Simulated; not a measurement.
# Pb: equation of state with PBE

Pb:

```
Pb
1.0
     0.01933    2.46287    2.45281
     2.50286   -0.00675    2.47889
     2.48132    2.46742    0.01479
Pb
1
Direct
  0.00000 0.00000 0.00000
```

- Program: an electronic-structure code
- Task: equation of state
- Functional: PBE
- Potentials or basis: all-electron LAPW, scalar-relativistic
- Basis error allowed: 0.0005 eV/atom
- k mesh: 9 × 9 × 9
- Occupations: fermi-dirac, width 0.05 eV
- Spin: no spin polarisation

- Equilibrium volume: 31.89 Å³/atom (rough: see the caveat)
- Bulk modulus at fixed shape and positions: 40 GPa (rough)

Energy against volume, from the lowest point:
| volume (Å³/atom) | energy (meV/atom) |
| --- | --- |
| 28.320 | 63.51 |
| 28.923 | 41.99 |
| 29.526 | 25.53 |
| 30.128 | 13.57 |
| 30.731 | 5.63 |
| 31.333 | 1.23 |
| 31.936 | 0.00 |

All runs of the series together: 3.8 min on 1 thread of Arm Neoverse V2, on a shared host.

Caveat: the minimum lies near or beyond the end of the volumes run; the cell was scaled at fixed shape and fractional positions, which overstates the stiffness of a crystal with free parameters, most of all of layers and chains. The run has no spin-orbit coupling, so splittings on Pb are missing.
